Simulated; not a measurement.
SiS2: band structure with LDA

The system is SiS2.

```
CELL_PARAMETERS angstrom
-2.77961 2.77961 4.33698
2.77961 -2.77961 4.33698
2.77961 2.77961 -4.33698
ATOMIC_POSITIONS crystal
S 0.65799 0.62500 0.53299
S 0.37500 0.90799 0.03299
S 0.87500 0.34201 0.96701
S 0.09201 0.12500 0.46701
Si 0.00000 0.00000 0.00000
Si 0.75000 0.25000 0.50000
```

The cell comes from a database or a generator and needn't be the stable form of this composition.

| Item | Value |
| --- | --- |
| Program | unnamed code |
| Task | band structure |
| Functional | LDA |
| Potentials or basis | built-in PAW |
| Cutoff | 420 eV (not typed: the program's choice for these potentials) |
| k mesh | 7 × 7 × 7 |
| Occupations | fermi-dirac, width 0.05 eV |
| Spin | no spin polarisation |
| Path | [["G", "X", "Y", "S", "G", "Z", "S1", "N", "P", "Y1", "Z"], ["X", "P"]] |
| Points for each segment of the path | 14 |

```
Pressure                : -1.6 GPa
Largest force           : 0.058 eV/Å
Band gap on the k mesh  : 3.05 eV, indirect (least direct gap 3.16 eV)
Band gap along the path : 3.00 eV, indirect (least direct gap 3.15 eV)
```

Forces in eV/Å, atoms in the order of the input:
```
S    0.000 -0.058  0.000
S   -0.058  0.000  0.000
S    0.058  0.000  0.000
S    0.000  0.058  0.000
Si   0.000  0.000  0.000
Si   0.000  0.000  0.000
```

Stress tensor (GPa, compression positive):
```
-1.51  0.00  0.00
 0.00 -1.51  0.00
 0.00  0.00 -1.93
```

Levels at the corners of the path, in eV from the valence-band top:
```tsv
point	band 14	band 15	band 16	band 17	band 18	band 19
Γ	-0.51	-0.51	-0.15	3.00	3.96	4.23
X	-0.75	-0.23	-0.23	3.66	3.66	4.55
Y	-0.91	-0.22	-0.22	3.61	3.61	4.64
S	-0.78	-0.52	0.00	3.18	3.75	3.89
Γ	-0.51	-0.51	-0.15	3.00	3.96	4.23
Z	-1.87	-0.17	-0.17	3.38	3.38	3.51
S1	-0.78	-0.52	0.00	3.18	3.75	3.89
N	-0.97	-0.32	-0.23	3.62	4.32	4.46
P	-0.57	-0.50	-0.50	3.76	3.76	4.39
Y1	-0.91	-0.22	-0.22	3.61	3.61	4.64
Z	-1.87	-0.17	-0.17	3.38	3.38	3.51
X	-0.75	-0.23	-0.23	3.66	3.66	4.55
P	-0.57	-0.50	-0.50	3.76	3.76	4.39
```

Run time: 41 s on 2 threads of Intel(R) Xeon(R) Processor @ 2.70GHz (shared host), peak memory 0.57 GiB.

Caveat: the PAW data sets come from PBE, with cores solved anew for the run's functional, which leaves a small shift of forces and pressure. As with any semilocal functional, this LDA gap is likely too small.
